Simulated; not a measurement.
# ZnSe: the cost of one run

Computed with an electronic-structure code (DFT LDA, scalar-relativistic, plane waves, PAW, unless a step's input says otherwise).

2 further runs of the same task are left out: 2 set aside as unsound or not needed.

## 1. The structure to begin with

It takes space group F-43m (No. 216, cubic). Conventional cell: a = 5.567 Å, b = 5.567 Å, c = 5.567 Å, α = 90.00°, β = 90.00°, γ = 90.00°. Zn (site symmetry -43m) has 4 Se at 2.41 Å as nearest neighbours. Se (site symmetry -43m) has 4 Zn at 2.41 Å as nearest neighbours.

Structure file:

```xyz
2
Lattice="0.0000 2.7836 2.7836 2.7836 0.0000 2.7836 2.7836 2.7836 0.0000" Properties=species:S:1:pos:R:3 pbc="T T T"
Zn    0.0000    0.0000    0.0000
Se    4.1754    4.1754    4.1754
```

It is the result of an earlier relaxation at this level (volume 21.57 Å³/atom; gap on the mesh: 1.25 eV).

## 2. The scan

The energy is mapped over a normal mode and a strain (zone-centre modes of the cell shown).

The axes are (1) amplitude of mode 4 (218 cm⁻¹), largest displacement in the unstrained cell: 7 values from −0.076 Å; (2) equal normal strain along x, y and z: 7 values from −2.50 %.

Nothing else is relaxed (the pattern is fixed in fractional coordinates). Energies count from the relaxed high-symmetry cell. Points are written as (first, second).

The modes come from a phonon run on the reference cell, made beforehand.

Displacement patterns for an amplitude of 1 (Å):

```
atom      x1     y1     z1
 Zn1   1.000  0.000  0.000
 Se2  -0.828  0.000  0.000
```

## 3. Point (−0.076 Å, −2.50 %)

input.yaml

```yaml
crystal:
  lattice:
    - [0.0, 2.7140194236, 2.7140194236]
    - [2.7140194236, 0.0, 2.7140194236]
    - [2.7140194236, 2.7140194236, 0.0]
  atoms:
    - { symbol: Zn, position: [0.0136513393, -0.0136513393, -0.0136513393] }
    - { symbol: Se, position: [0.7386980719, 0.7613019281, 0.7613019281] }
basis:
  ecutwfc: 520.0
kpoints:
  mp_grid: { grid: [8, 8, 8] }
hamiltonian:
  xc: lda
  pseudopotentials: { kind: paw, paw: { folder: soft_1 } }
scf:
  occupations: { method: gaussian, width: 0.05 }
output:
  forces: true
  stress: true
  eigenvalues: true
```

The run is started by

```sh
$ dft run input.yaml --threads 1 --pin off --max-ram 2048MiB --backend cpu --events-out ev --progress --plain --runs-dir out
```

**Question.** How long does this run take on 1 thread of Arm Neoverse N1, shared host, and how much memory does it need?

About 19 s, with a peak of 0.38 GiB.
